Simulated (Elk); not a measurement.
# TiSe (P6_3/mmc) in Elk: reference runs

How does TiSe come out in PBEsol? The cell is run as given and disturbed.

All numbers are computed with Elk 11.2.3 (patched build); they aren't measurements. Logs are shortened: lines on timing, memory, paths and dates and some standing lists are left out, and cuts for length are marked.

### Step 1. The crystal as given

Symmetry: P6_3/mmc, No. 194, hexagonal system. The conventional cell has a = 3.559 Å, b = 3.559 Å, c = 6.220 Å, α = 90.00°, β = 90.00°, γ = 120.00°. Se (site symmetry -6m2) is surrounded by 6 Ti at 2.58 Å. Around Ti (site symmetry -3m) lie 6 Se at 2.58 Å.

### Step 2. Single point, PBEsol

Input file elk.in:

```
tasks
  0
  33
  43
  53

xctype
  22

rgkmax
  10.0

gmaxvr
  20.0

lmaxapw
  10

lmaxo
  10

nrmtscf
  1.5

nxlo
  2

lorbcnd
  .true.

nempty
  8

epspot
  1e-06

epsengy
  1e-05

maxscl
  120

stype
  3

swidth
  0.001837466

tforce
  .true.

plot3d
  0 0 0
  1 0 0
  0 1 0
  0 0 1
  18 18 32

tshift
  .false.

sppath
  './'

avec
  6.72553527754 0.00000000000 0.00000000000
  -3.36276763877 5.82448440446 0.00000000000
  0.00000000000 0.00000000000 11.75409649517

atoms
  2
  'Se.in'
  2
  0.6666666667 0.3333333333 0.7500000000   0.000 0.000 0.000
  0.3333333333 0.6666666667 0.2500000000   0.000 0.000 0.000
  'Ti.in'
  2
  0.0000000000 0.0000000000 0.5000000000   0.000 0.000 0.000
  0.0000000000 0.0000000000 0.0000000000   0.000 0.000 0.000

ngridk
  9 9 5
```

Input file Se.in:

```
 'Se'                                       : spsymb
 'selenium'                                 : spname
  -34.0000                                  : spzn
   143935.2749                              : spmass
  0.342997E-06    2.2800    37.1314    500    : rminsp, rmt, rmaxsp, nrmt
  12                                        : nstsp
   1   0   1   2.00000  T                   : nsp, lsp, ksp, occsp, spcore
   2   0   1   2.00000  T
   2   1   1   2.00000  T
   2   1   2   4.00000  T
   3   0   1   2.00000  T
   3   1   1   2.00000  T
   3   1   2   4.00000  T
   3   2   2   4.00000  F
   3   2   3   6.00000  F
   4   0   1   2.00000  F
   4   1   1   2.00000  F
   4   1   2   2.00000  F
   1                                        : apword
    0.1500   0  F                           : apwe0, apwdm, apwve
   0                                        : nlx
   5                                        : nlorb
   0   2                                    : lorbl, lorbord
    0.1500   0  F                           : lorbe0, lorbdm, lorbve
    0.1500   1  F
   1   2                                    : lorbl, lorbord
    0.1500   0  F                           : lorbe0, lorbdm, lorbve
    0.1500   1  F
   2   2                                    : lorbl, lorbord
    0.1500   0  F                           : lorbe0, lorbdm, lorbve
    0.1500   1  F
   2   2                                    : lorbl, lorbord
    0.1500   0  F                           : lorbe0, lorbdm, lorbve
   -1.9444   0  T
   0   2                                    : lorbl, lorbord
    0.1500   0  F                           : lorbe0, lorbdm, lorbve
   -0.6402   0  T
```

Input file Ti.in:

```
 'Ti'                                       : spsymb
 'titanium'                                 : spname
  -22.0000                                  : spzn
   87256.20317                              : spmass
  0.426401E-06    2.2800    49.1981    500    : rminsp, rmt, rmaxsp, nrmt
   9                                        : nstsp
   1   0   1   2.00000  T                   : nsp, lsp, ksp, occsp, spcore
   2   0   1   2.00000  T
   2   1   1   2.00000  T
   2   1   2   4.00000  T
   3   0   1   2.00000  F
   3   1   1   2.00000  F
   3   1   2   4.00000  F
   3   2   2   2.00000  F
   4   0   1   2.00000  F
   1                                        : apword
    0.1500   0  F                           : apwe0, apwdm, apwve
   0                                        : nlx
   5                                        : nlorb
   0   2                                    : lorbl, lorbord
    0.1500   0  F                           : lorbe0, lorbdm, lorbve
    0.1500   1  F
   1   2                                    : lorbl, lorbord
    0.1500   0  F                           : lorbe0, lorbdm, lorbve
    0.1500   1  F
   2   2                                    : lorbl, lorbord
    0.1500   0  F                           : lorbe0, lorbdm, lorbve
    0.1500   1  F
   0   2                                    : lorbl, lorbord
    0.1500   0  F                           : lorbe0, lorbdm, lorbve
   -2.2872   0  T
   1   2                                    : lorbl, lorbord
    0.1500   0  F                           : lorbe0, lorbdm, lorbve
   -1.4164   0  T
```

Potentials or basis: APW+lo converged.

On the command line:

```console
OMP_NUM_THREADS=4 elk
```

INFO.OUT:

```text
┌─────────────────────────┐
│ Elk code version 11.2.3 │
└─────────────────────────┘

All units are atomic (Hartree, Bohr, etc.)

┌─────────────────────────────────────────────────┐
│ Ground-state run starting from atomic densities │
└─────────────────────────────────────────────────┘

Lattice vectors :
   6.725535278       0.000000000       0.000000000
  -3.362767639       5.824484404       0.000000000
   0.000000000       0.000000000       11.75409650

Reciprocal lattice vectors :
  0.9342282878      0.5393769535      -0.000000000
   0.000000000       1.078753907       0.000000000
   0.000000000      -0.000000000      0.5345528097

Unit cell volume      :    460.4405813
Brillouin zone volume :   0.5387236128

Muffin-tin inner radius fraction :   0.1000000000E-01

Nuclei treated as point charges

Species : 1 (Se)
 parameters loaded from : Se.in
 name : selenium
 nuclear charge    :   -34.00000000
 electronic charge :    34.00000000
 atomic mass :    143935.2749
 muffin-tin radius :    2.280000000
 number of radial points in muffin-tin :    749
 inner part over the whole radius :   0.9946903176E-02
 number on inner part of muffin-tin    :    535
 approximate nuclear radius :   0.7785908700E-04
 number of mesh points to nuclear radius :    272
 atomic positions (lattice), magnetic fields (Cartesian) :
  1 :  -0.33333333  0.33333333 -0.25000000    0.00000000  0.00000000  0.00000000
  2 :   0.33333333 -0.33333333  0.25000000    0.00000000  0.00000000  0.00000000

Species : 2 (Ti)
 parameters loaded from : Ti.in
 name : titanium
 nuclear charge    :   -22.00000000
 electronic charge :    22.00000000
 atomic mass :    87256.20317
 muffin-tin radius :    2.280000000
 number of radial points in muffin-tin :    749
 inner part over the whole radius :   0.9932104802E-02
 number on inner part of muffin-tin    :    532
 approximate nuclear radius :   0.6805665174E-04
 number of mesh points to nuclear radius :    259
 atomic positions (lattice), magnetic fields (Cartesian) :
  1 :   0.00000000  0.00000000  0.50000000    0.00000000  0.00000000  0.00000000
  2 :   0.00000000  0.00000000  0.00000000    0.00000000  0.00000000  0.00000000

Total number of atoms per unit cell :    4
Total muffin-tin volume :    198.5880638
 ratio of muffin-tin to unit cell volume :   0.4313000893

Spin treatment :
 spin-unpolarised

Number of Bravais lattice symmetries :   24
Number of crystal symmetries         :   24
Crystal has inversion symmetry
[... 120 lines left out ...]
 correlation                 :     -6.0482905894918
 electron entropic           :    -0.11589880714219E-02
 total energy                :     -6565.0693617981
[... 10 lines left out ...]
 core                        :    56.00000000
 valence                     :    56.00000000
 interstitial                :    7.101798300
 muffin-tins (core leakage)
  species : 1 (Se)
   atom 1                    :    32.31031827     (  0.1339867760E-03)
   atom 2                    :    32.31031827     (  0.1339867760E-03)
  species : 2 (Ti)
   atom 1                    :    20.13878258     ( -0.7458273998E-06)
   atom 2                    :    20.13878258     ( -0.7458273998E-06)
 total in muffin-tins        :    104.8982017
 total calculated charge     :    111.9997360
 total charge                :    112.0000000
 error                       :   0.2639959853E-03

RMS change in Kohn-Sham potential (target) :   0.1502641897     (  0.1000000000E-05)
Absolute change in total energy (target)   :   0.8426391146     (  0.1000000000E-04)

[... 14 loops left out; their totals and residuals stand in TOTENERGY.OUT and RMSDVS.OUT ...]

┌──────────────────┐
│ Loop number : 17 │
└──────────────────┘

Energies :
 Fermi                       :     0.37234815838173
 sum of occupied eigenvalues :     -3795.4542818125
 electron kinetic            :      6694.5601382606
 core electron kinetic       :      6139.9095068969
 Coulomb                     :     -13002.246019164
 Coulomb potential           :     -10155.211956726
 nuclear-nuclear             :     -938.68580226731
 electron-nuclear            :     -13992.874999213
 Madelung                    :     -7924.6400408007
 xc potential                :     -334.80246334727
 exchange                    :     -249.35406878641
 correlation                 :     -6.0487192586442
 electron entropic           :    -0.12457183126771E-02
 total energy                :     -6563.0899146664
[... 10 lines left out ...]
 core                        :    56.00000000
 valence                     :    56.00000000
 interstitial                :    6.985015057
 muffin-tins (core leakage)
  species : 1 (Se)
   atom 1                    :    32.32512204     (  0.1300288114E-03)
   atom 2                    :    32.32512204     (  0.1300288114E-03)
  species : 2 (Ti)
   atom 1                    :    20.18237044     ( -0.7458729812E-06)
   atom 2                    :    20.18237044     ( -0.7458729812E-06)
 total in muffin-tins        :    105.0149849
 total calculated charge     :    111.9997436
 total charge                :    112.0000000
 error                       :   0.2563589966E-03

RMS change in Kohn-Sham potential (target) :   0.2096376001E-08 (  0.1000000000E-05)
Absolute change in total energy (target)   :   0.2737188879E-05 (  0.1000000000E-04)

Convergence targets achieved

┌──────────────────┐
│ Loop number : 18 │
└──────────────────┘

Energies :
 Fermi                       :     0.37234815991347
 sum of occupied eigenvalues :     -3795.4542816609
 electron kinetic            :      6694.5601383756
 core electron kinetic       :      6139.9095069763
 Coulomb                     :     -13002.246019202
 Coulomb potential           :     -10155.211956757
 nuclear-nuclear             :     -938.68580226731
 electron-nuclear            :     -13992.874999247
 Madelung                    :     -7924.6400408229
 xc potential                :     -334.80246327898
 exchange                    :     -249.35406878663
 correlation                 :     -6.0487192586592
 electron entropic           :    -0.12457183106889E-02
 total energy                :     -6563.0899145896
[... 10 lines left out ...]
 core                        :    56.00000000
 valence                     :    56.00000000
 interstitial                :    6.985015057
 muffin-tins (core leakage)
  species : 1 (Se)
   atom 1                    :    32.32512204     (  0.1300288126E-03)
   atom 2                    :    32.32512204     (  0.1300288126E-03)
  species : 2 (Ti)
   atom 1                    :    20.18237044     ( -0.7458738178E-06)
   atom 2                    :    20.18237044     ( -0.7458738178E-06)
 total in muffin-tins        :    105.0149849
 total calculated charge     :    111.9997436
 total charge                :    112.0000000
 error                       :   0.2563589963E-03

┌──────────────────────────────┐
│ Self-consistent loop stopped │
└──────────────────────────────┘

Warning : core states of species 1 leak from the muffin-tin :   0.1300288126E-03

Wrote STATE.OUT

Warning : forces can be off the total's slope at a low rgkmax or by a GGA

Forces :
 species :    1 (Se)
  atom :    1
   Hellmann-Feynman          :     0.00000000   -0.00000000    0.00000000
   IBS                       :    -0.00000000    0.00000000    0.00000000
   total force               :     0.00000000    0.00000000    0.00000000
   total magnitude           :     0.00000000
  atom :    2
   Hellmann-Feynman          :    -0.00000000    0.00000000    0.00000000
   IBS                       :     0.00000000   -0.00000000   -0.00000000
   total force               :     0.00000000   -0.00000000   -0.00000000
   total magnitude           :     0.00000000
 species :    2 (Ti)
  atom :    1
   Hellmann-Feynman          :     0.00000000   -0.00000000    0.00000000
   IBS                       :    -0.00000000    0.00000000   -0.00000000
   total force               :    -0.00000000    0.00000000   -0.00000000
   total magnitude           :     0.00000000
  atom :    2
   Hellmann-Feynman          :     0.00000000   -0.00000000   -0.00000000
   IBS                       :    -0.00000000    0.00000000    0.00000000
   total force               :    -0.00000000    0.00000000   -0.00000000
   total magnitude           :     0.00000000
```

It took 3.3 min on 4 threads of Arm Neoverse V2, shared host; peak memory 0.73 GiB.

Results:

| Quantity | Value |
| --- | --- |
| Free energy | -178590.7746 eV |
| Band gap on the k mesh | none (metal or under the smearing width) |
| Density of states at the Fermi level | 4.10 states/eV per cell |

Caveat: forces at this basis size can be off by some per cent; some core charge leaks from the spheres.

### Step 3. Single point, PBEsol (atoms moved at random, drawn with an rms of 0.05 Å)

Input file elk.in:

```
tasks
  0

xctype
  22

rgkmax
  8.0

gmaxvr
  14.0

lmaxapw
  10

lmaxo
  10

nrmtscf
  1.5

nempty
  8

epspot
  1e-06

epsengy
  1e-05

maxscl
  120

stype
  3

swidth
  0.001837466

tforce
  .true.

sppath
  './'

avec
  6.72553527754 0.00000000000 0.00000000000
  -3.36276763877 5.82448440446 0.00000000000
  0.00000000000 0.00000000000 11.75409649517

atoms
  2
  'Se.in'
  2
  0.6565190000 0.3386410000 0.7469980000   0.000 0.000 0.000
  0.3336700000 0.6599050000 0.2480840000   0.000 0.000 0.000
  'Ti.in'
  2
  -0.0009850000 -0.0047120000 0.5036160000   0.000 0.000 0.000
  -0.0126920000 0.0060950000 -0.0012750000   0.000 0.000 0.000

ngridk
  9 9 5
```

Se.in: that of step 2 with these lines changed.

```diff
@@ -4,3 +4,3 @@
    143935.2749                              : spmass
-  0.342997E-06    2.2800    37.1314    500    : rminsp, rmt, rmaxsp, nrmt
+  0.342997E-06    2.2300    37.1314    500    : rminsp, rmt, rmaxsp, nrmt
   12                                        : nstsp
```

Ti.in: that of step 2 with these lines changed.

```diff
@@ -4,3 +4,3 @@
    87256.20317                              : spmass
-  0.426401E-06    2.2800    49.1981    500    : rminsp, rmt, rmaxsp, nrmt
+  0.426401E-06    2.2300    49.1981    500    : rminsp, rmt, rmaxsp, nrmt
    9                                        : nstsp
```

Potentials or basis: APW+lo.

On the command line:

```console
OMP_NUM_THREADS=4 elk
```

It took 9.9 min on 4 threads of Arm Neoverse V2, shared host; peak memory 0.47 GiB.

Results (log left out):

| Quantity | Value |
| --- | --- |
| Free energy | -178590.6180 eV |
| Largest force | 0.474 eV/Å |
| Band gap on the k mesh | none (metal or under the smearing width) |
| Density of states at the Fermi level | 4.05 states/eV per cell |

Forces in eV/Å, atoms in the order of the input:
```
Se   0.225 -0.153  0.216
Se  -0.311  0.187  0.118
Ti  -0.256  0.148 -0.370
Ti   0.343 -0.183  0.035
```

Levels at points of the mesh, in eV from the Fermi level:
| k point | band 26 | band 27 | band 28 | band 29 | band 30 | band 31 |
| --- | --- | --- | --- | --- | --- | --- |
| (0.00, 0.00, 0.00) | -1.72 | -1.63 | -0.46 | -0.45 | -0.43 | -0.42 |

Caveat: forces at this basis size can be off by some per cent; some core charge leaks from the spheres.
